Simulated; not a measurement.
# YbSi2 (P6/mmm): band structure with PBEsol

Aim: the band structure of YbSi2 with PBEsol.

Program: an electronic-structure code. These are calculated values, not measurements. Logs are shortened: lines on timing, memory, paths and dates and some standing lists are left out, and cuts for length are marked.

**1. The structure**

It takes space group P6/mmm (No. 191, hexagonal). Conventional cell: a = 3.771 Å, b = 3.771 Å, c = 4.098 Å, α = 90.00°, β = 90.00°, γ = 120.00°. Yb (site symmetry 6/mmm) is surrounded by 12 Si at 2.99 Å. Si (site symmetry -6m2) is surrounded by 3 Si at 2.18 Å.

**2. Band structure, PBEsol, collinear spin, ferromagnetic start**

input.yaml reads:

```yaml
crystal:
  lattice:
    - [3.771, 0.0, 0.0]
    - [-1.8855, 3.2657817977, 0.0]
    - [0.0, 0.0, 4.098]
  atoms:
    - { symbol: Yb, position: [0.0, 0.0, 0.0], spin: 1.0 }
    - { symbol: Si, position: [0.6666666667, 0.3333333333, 0.5] }
    - { symbol: Si, position: [0.3333333333, 0.6666666667, 0.5] }
hamiltonian:
  xc: pbesol
  pseudopotentials: { kind: paw }
magnetization:
  spin_polarized: true
kpoints:
  mp_grid: { grid: [8, 8, 7] }
  band_path:
    path:
      - [[0.0, 0.0, 0.0], [0.5, 0.0, 0.0], [0.3333333333, 0.3333333333, 0.0], [0.0, 0.0, 0.0], [0.0, 0.0, 0.5], [0.5, 0.0, 0.5], [0.3333333333, 0.3333333333, 0.5], [0.0, 0.0, 0.5]]
      - [[0.5, 0.0, 0.5], [0.5, 0.0, 0.0]]
      - [[0.3333333333, 0.3333333333, 0.0], [0.3333333333, 0.3333333333, 0.5]]
    npoints: 14
scf:
  occupations: { method: fermi_dirac, width: 0.05 }
  n_extra_bands: 7
output:
  forces: true
  stress: true
  eigenvalues: true
  fatbands: true
```

Potentials or basis: built-in PAW.

The run is started by

```console
$ dft run input.yaml --threads 2 --pin off --max-ram 5632MiB --backend cpu --events-out ev --progress --plain --runs-dir out
```

Standard output:

```text
Warning: where an SCF of this run starts from atoms to list the orders of its open shells, Yb (site 0, from 0) starts with 0.44 μB on its 4f shell and 0.44 μB on its 5d shell, in the place of the 1.00 μB that the deck gives it: its open shells can hold no more by Hund's first rule. To start from spheres of the given moment, type scf.initial_density.shell_occupations: []
Warning: RAYON_NUM_THREADS=2 ignored (pool sized by the plan → 2); use --threads N
Yb: projections on atomic orbitals take those of the free atom [Kr 4d10] 4f14 5s2 5p6 5d0 6s2, of charge +0.00 (hamiltonian.pseudopotentials.projection_atoms); the dataset's partial waves leave at most 1.5e-4 of an orbital's norm unspanned inside its sphere
scf.n_extra_bands = 7 over 16 filled bands (N_el = 32.0): the run solves 23 bands
Engine: dft, aarch64-unknown-linux-gnu
Pseudopotentials: kind: paw
Pseudopotential: Yb, paw, valence charge 24, recommended cutoff 420 eV (normal), Yb.paw
Pseudopotential: Si, paw, valence charge 4, recommended cutoff 420 eV (normal), Si.paw
Functional definition: PBEsol
  exchange = pbesol_x
  correlation = pbesol_c
Crystal: 3 atoms, lattice volume = 50.468 Å³
Basis set: ecut = 420 eV, 985 PW (Γ), exchange–correlation on 54×54×60 points (8 copies of the dense FFT grid, shifted against one another)
Bands: 23, of which v1, the nominal top of the filled ones, is band 16 counted from 1 (15 counted from 0)
Symmetry: 24 space group operations
Space group: P6/mmm (ITA 191), of the structure as read, at distance tolerance 3.7e-5 Å
Magnetic group: BNS 191.233 (UNI 1463), of the structure as read, at distance tolerance 3.7e-5 Å
k-points: 40 of 448
Non-local potential: Yb, projectors of the file, l = 0: 3, l = 1: 2, l = 2: 2, l = 3: 3
Non-local potential: Si, projectors of the file, l = 0: 2, l = 1: 2, l = 2: 2
PAW form: soft (Blöchl's): semilocal exchange-correlation on the pseudo side does not see the compensation charge
PAW frozen core: Yb, regenerated for the run's functional, and the local potential with it (the file was generated under x = pbe(κ = 0.804, μ = 0.2195149727645171), c = pbe(β = 0.06672455060314922))
PAW frozen core: Si, regenerated for the run's functional, and the local potential with it (the file was generated under x = pbe(κ = 0.804, μ = 0.2195149727645171), c = pbe(β = 0.06672455060314922))
PAW one-centre angular grid: Yb, 590 points (default); XC on 64 Gauss nodes
PAW one-centre angular grid: Si, 110 points (default); XC on 64 Gauss nodes
Initial density: superposition of atomic densities (chi_scale 0.1, normalization cell)
Starting moments: Σ|m| = 1 μB on 1 of 3 sites
Initial wavefunctions: pseudopotential atomic-orbital guess
Functional: x = pbesol(κ = 0.804, μ = 0.12345679012345678), c = pbesol(β = 0.046)
SCF iter   1: F=—  HF=-14921.161724 eV  |F-HF|=—  |Δ(HF+E_count)|=         —  Δρ=5.14e-2 (↑5.14e-2 ↓1.98e-2)  dr2=1.33e0  dr2_m=4.19e-1  M=0.078 μB ∫|m|=0.085 μB  β_m=0.30  ethr=3.10e-3  ⟨swp⟩=6.6  Hψ=10050  notcnv=0
Mixer restart at iter 1: flushing history
preconditioner: auto → Kerker (q_TF=auto, 2.529 Å⁻¹)  [metal: Δε(μ)=0.030 eV  Ē_g=10.944 eV  σ=0.050 eV  W_gap=0.15  n_scr=20 (ndim 8)  ℏωp=28.6 eV  f_vac=0.000  D(μ)=1.34/eV (n_scr^D=8)]
spin=Collinear: Kerker preconditioning applied to the charge; magnetization (m = ρ↑ − ρ↓) channel mixes plain (no charge-response kernel on spin).
SCF iter   2: F=—  HF=-14921.007280 eV  |F-HF|=—  |Δ(HF+E_count)|=   1.54e-1  Δρ=2.97e-2 (↑2.97e-2 ↓2.07e-2)  dr2=4.44e-1  dr2_m=2.20e-1  M=0.056 μB ∫|m|=0.063 μB  β_m=0.46  ethr=3.10e-3  ⟨swp⟩=3.0  Hψ=3780  notcnv=0  defer=111
SCF iter   3: F=—  HF=-14920.947399 eV  |F-HF|=—  |Δ(HF+E_count)|=   5.99e-2  Δρ=2.15e-2 (↑2.15e-2 ↓7.14e-3)  dr2=3.84e-1  dr2_m=4.10e-2  M=0.025 μB ∫|m|=0.030 μB  β_m=0.45  ethr=1.39e-3  ⟨swp⟩=3.0  Hψ=3844  notcnv=0  defer=113
SCF iter   4: F=—  HF=-14920.823843 eV  |F-HF|=—  |Δ(HF+E_count)|=   1.24e-1  Δρ=2.36e-3 (↑2.36e-3 ↓1.94e-3)  dr2=8.46e-3  dr2_m=4.81e-4  M=0.001 μB ∫|m|=0.006 μB  β_m=0.72  ethr=1.20e-3  ⟨swp⟩=3.5  Hψ=3825  notcnv=0  defer=114
SCF iter   5: F=—  HF=-14920.832640 eV  |F-HF|=—  |Δ(HF+E_count)|=   8.80e-3  Δρ=2.55e-3 (↑1.69e-3 ↓2.55e-3)  dr2=6.54e-3  dr2_m=1.04e-4  M=0.001 μB ∫|m|=0.002 μB  β_m=0.86  ethr=2.64e-5  ⟨swp⟩=2.3  Hψ=4034  notcnv=0  defer=109
SCF iter   6: F=—  HF=-14920.838389 eV  |F-HF|=—  |Δ(HF+E_count)|=   5.75e-3  Δρ=1.48e-3 (↑1.38e-3 ↓1.48e-3)  dr2=4.25e-3  dr2_m=1.34e-6  M=0.000 μB ∫|m|=0.000 μB  β_m=0.93  ethr=2.04e-5  ⟨swp⟩=2.3  Hψ=2802  notcnv=0  defer=107
SCF iter   7: F=—  HF=-14920.839548 eV  |F-HF|=—  |Δ(HF+E_count)|=   1.16e-3  Δρ=3.69e-4 (↑3.52e-4 ↓3.69e-4)  dr2=2.95e-4  dr2_m=7.98e-8  M=0.000 μB ∫|m|=0.000 μB  β_m=0.97  ethr=1.33e-5  ⟨swp⟩=2.0  Hψ=3275  notcnv=0  defer=108
SCF iter   8: F=—  HF=-14920.839727 eV  |F-HF|=—  |Δ(HF+E_count)|=   1.79e-4  Δρ=1.42e-4 (↑1.42e-4 ↓1.36e-4)  dr2=3.76e-5  dr2_m=5.79e-9  M=0.000 μB ∫|m|=0.000 μB  β_m=0.98  ethr=9.22e-7  ⟨swp⟩=2.0  Hψ=3771  notcnv=0  defer=108
SCF iter   9: F=—  HF=-14920.839756 eV  |F-HF|=—  |Δ(HF+E_count)|=   2.92e-5  Δρ=3.92e-5 (↑3.92e-5 ↓3.92e-5)  dr2=2.70e-6  dr2_m=6.74e-11  M=0.000 μB ∫|m|=0.000 μB  β_m=0.99  ethr=1.17e-7  ⟨swp⟩=2.2  Hψ=3264  notcnv=0  defer=108
SCF iter  10: F=—  HF=-14920.839759 eV  |F-HF|=—  |Δ(HF+E_count)|=   2.71e-6  Δρ=1.69e-5 (↑1.69e-5 ↓1.67e-5)  dr2=5.34e-7  dr2_m=1.29e-11  M=0.000 μB ∫|m|=0.000 μB  β_m=1.00  ethr=8.43e-9  ⟨swp⟩=2.1  Hψ=3163  notcnv=0  defer=108
SCF iter  11: F=—  HF=-14920.839759 eV  |F-HF|=—  |Δ(HF+E_count)|=   5.97e-7  Δρ=3.90e-6 (↑3.90e-6 ↓3.84e-6)  dr2=2.66e-8  dr2_m=1.04e-12  M=-0.000 μB ∫|m|=0.000 μB  β_m=1.00  ethr=1.67e-9  ⟨swp⟩=2.0  Hψ=3136  notcnv=0  defer=108
SCF iter  12: F=-14920.839759 eV  HF=-14920.839759 eV  |F-HF|=1.55e-10  |Δ(HF+E_count)|=   1.85e-8  Δρ=1.43e-7 (↑1.43e-7 ↓1.25e-7)  dr2=3.61e-11  dr2_m=1.87e-13  M=-0.000 μB ∫|m|=0.000 μB  ethr=8.32e-11  ⟨swp⟩=9.2  Hψ=9672  notcnv=0
SCF 1 converged in 12 iterations: F = -14920.839759 eV  dr2 = 3.61e-11
WARN: the starting moments were not kept: the SCF closed with an absolute magnetisation of 6.4e-7 μB, where they sum to 1 μB in size (1 site). That is at most 0.1 of that sum. Measured as dr2_m measures the in/out step, that magnetisation stands 3.9e-14 eV from none, at or under the dr2_threshold of 1.0e-7 eV: it is no larger than a step whose dr2_m would equal this threshold. The system may hold no moment; this SCF shows only that its start led to no more than that. To try another start: raise the starting moments (crystal.atoms[].spin, magnetization.per_species, magnetization.initial_magnetization, or on a non-collinear deck that types none of these the spinor_matrix: blocks that start its atoms; where the total moment is fixed, keep their sum and leave initial_magnetization as it is; typed ones take the place of any that the run laid by itself, positive ones on a crystal's lanthanoids without a Hubbard term where scf.initial_density.shell_occupations: [] is typed) or, if the notice of its spin-set hold's release reads "site moments contracting" or "site moments show no strong build", lengthen the hold (scf.mixing.spin_hold: { on: { confirm: 4 } }). Each may lead to a state that holds a moment. A second SCF, from the converged charge density, with the starting moments and any scf.initial_density.shell_occupations laid on it anew, would have followed, and was not run: the deck does not ask for one (magnetization.retry_lost_moments is false, the default). To let it run, set magnetization.retry_lost_moments: true and run the deck again, where that key's refused combinations let it; where memory then withholds it, that run's warning says so.
NSCF: frozen V_eff on 129 k-points
SCF converged after 12 iterations
Magnetization: -0.0000 μB (16.0000 up, 16.0000 down)
Absolute magnetization: 0.0000 μB (∫|ρ↑−ρ↓|, with the PAW one-centre terms)
Spin contamination: 0.0000 ħ² per cell (⟨S²⟩ above its minimum at these occupations)
Per-site moments (μB) at R_I (Å): [(-3.950146101860997e-8, 1.2332679385000378), (4.487223751026536e-8, 0.8980899943635289), (4.4872237488777245e-8, 0.8980899943635289)]
Free energy (F): -14920.839759 eV
Harris-Foulkes:  -14920.839759 eV  (|F-HF|=1.55e-10)
Internal energy: -14920.830575 eV  (E = F + TS)
E sigma→0 (E₀):  -14920.835167 eV
Entropy (-TS):   -0.009185 eV (-3.062 meV/atom)
Fermi energy:    13.923175 eV
--- Per-component energies (eV) ---
  E_band       = 132.744154
  E_kinetic    = 454.668167
  E_local      = -6320.695139  (includes V_loc(G=0)·N_el)
  E_nonlocal   = 591.771144
  E_hartree    = 2796.114058
  E_xc         = -280.337690
  E_vxc        = -308.102887  (∫ρ·V_xc dr)
  E_paw        = -8226.543758  (= ΣΔE_a)
  E_vpaw       = 122.874963  (= ΣTr[D̂ρ^β])
  E_aug_tail   = 0.000014  (compensation charges beyond the density's cutoff)
  E_ewald      = -3936.999685
  E_core_change = 1.192315  (= ΣΔE_core)
  E_smearing   = -0.009185  (= −TS)
  E_closure    = 0.000000  (closes the sum)
  Σ components = -14920.839759   (vs F -14920.839759, Δ=0.00e0)
--- Forces (eV/Å), atoms counted from 1 ---
  atom   1  Yb    -0.00000000     0.00000000     0.00000000
  atom   2  Si     0.00000000     0.00000000     0.00000000
  atom   3  Si     0.00000000    -0.00000000     0.00000000
  max |Σ_I F_I| component: 3.24e-17 eV/Å
--- Stress (GPa, compression-positive) ---
       18.798227       0.000000      -0.000000
        0.000000      18.798227      -0.000000
       -0.000000      -0.000000      -3.804632
  P = ⅓ Tr σ = 11.2639 GPa (112.639 kbar)
--- Band table (eV; the first three rows and the last of 80) ---
  k-point 0 ↑: bands = ["-37.5097", "-9.9582", "-9.6862", "-9.6862", "0.6863", "10.7254", "10.7417", "10.7417", "12.2603", "12.9762", "13.0141", "13.0141", "13.1332", "13.1332", "13.3398", "13.3671", "14.9742", "15.5485", "15.5485", "17.9499", "17.9499", "18.5964", "18.7327"]
  k-point 1 ↑: bands = ["-37.5094", "-9.9866", "-9.6843", "-9.6843", "0.8545", "9.6116", "10.8177", "10.8177", "12.9551", "13.0105", "13.0263", "13.0263", "13.1608", "13.1608", "13.3672", "13.7933", "14.9406", "14.9406", "15.0547", "17.8729", "17.8729", "18.9319", "18.9319"]
  k-point 2 ↑: bands = ["-37.5086", "-10.0494", "-9.6801", "-9.6801", "1.2749", "8.1836", "11.0028", "11.0028", "13.0710", "13.0710", "13.0854", "13.0885", "13.2499", "13.2499", "13.3673", "14.1156", "14.1156", "15.2868", "15.3371", "16.6089", "16.6089", "18.9910", "20.8539"]
  k-point 39 ↓: bands = ["-37.4979", "-10.0033", "-9.8894", "-9.8191", "3.9723", "4.9279", "8.2107", "10.9480", "11.1514", "13.1381", "13.1645", "13.1800", "13.1841", "13.1959", "13.2235", "13.3377", "15.4144", "16.8502", "18.6162", "19.2423", "19.5578", "19.6958", "20.0560"]
```

Run time: 8.5 s. Hardware: 2 threads of Arm Neoverse V2, shared host; peak memory 0.39 GiB.

Results:

- Free energy: -14920.8398 eV
- Pressure: 11.3 GPa
- Band gap on the k mesh: none (metal or under the smearing width)
- Net moment: 0.00 μB per cell
- Absolute moment: 0.00 μB per cell

Stress tensor (GPa, compression positive):
```
18.80  0.00  0.00
 0.00 18.80  0.00
 0.00  0.00 -3.80
```

Levels at the corners of the path, in eV from the Fermi level:
Spin up:
```tsv
point	band 13	band 14	band 15	band 16	band 17	band 18	band 19	band 20
Γ	-0.79	-0.79	-0.58	-0.56	1.05	1.63	1.63	4.03
M	-0.72	-0.70	-0.60	-0.55	0.96	2.26	2.62	3.34
K	-0.67	-0.62	-0.62	-0.59	1.80	1.80	2.52	5.13
Γ	-0.79	-0.79	-0.58	-0.56	1.05	1.63	1.63	4.03
A	-0.56	-0.52	-0.52	-0.43	-0.43	1.69	1.73	1.73
L	-0.73	-0.71	-0.66	-0.58	0.27	3.37	4.89	5.65
H	-0.75	-0.75	-0.73	-0.59	1.12	4.41	4.41	4.54
A	-0.56	-0.52	-0.52	-0.43	-0.43	1.69	1.73	1.73
L	-0.73	-0.71	-0.66	-0.58	0.27	3.37	4.89	5.65
M	-0.72	-0.70	-0.60	-0.55	0.96	2.26	2.62	3.34
K	-0.67	-0.62	-0.62	-0.59	1.80	1.80	2.52	5.13
H	-0.75	-0.75	-0.73	-0.59	1.12	4.41	4.41	4.54
```
Spin down:
```tsv
point	band 14	band 15	band 16	band 17	band 18	band 19
Γ	-0.79	-0.58	-0.56	1.05	1.63	1.63
M	-0.70	-0.60	-0.55	0.96	2.26	2.62
K	-0.62	-0.62	-0.59	1.80	1.80	2.52
Γ	-0.79	-0.58	-0.56	1.05	1.63	1.63
A	-0.52	-0.52	-0.43	-0.43	1.69	1.73
L	-0.71	-0.66	-0.58	0.27	3.37	4.89
H	-0.75	-0.73	-0.59	1.12	4.41	4.41
A	-0.52	-0.52	-0.43	-0.43	1.69	1.73
L	-0.71	-0.66	-0.58	0.27	3.37	4.89
M	-0.70	-0.60	-0.55	0.96	2.26	2.62
K	-0.62	-0.62	-0.59	1.80	1.80	2.52
H	-0.75	-0.73	-0.59	1.12	4.41	4.41
```

Caveat: spin-orbit coupling is left out, which moves the levels of the heavy elements; without U or exact exchange the f levels are misplaced, which can close gaps and shift moments and volumes; the PAW data sets come from PBE, with cores solved anew for the run's functional, which leaves a small shift of forces and pressure; the starting moments weren't kept. The state reached can hang on the start; a lower one may exist.

**3. The reference run**

An earlier run on the cell as given: functional PBEsol; potentials or basis built-in PAW; cutoff 420 eV (not typed: the program's choice for these potentials); k mesh 8 × 8 × 7; occupations fermi-dirac, width 0.05 eV; collinear spin, ferromagnetic start; starting moments [1.0, 0.0, 0.0] μB.

- Pressure: 11.3 GPa
- Band gap on the k mesh: none (metal or under the smearing width)
- Net moment: 0.00 μB per cell
- Absolute moment: 0.00 μB per cell
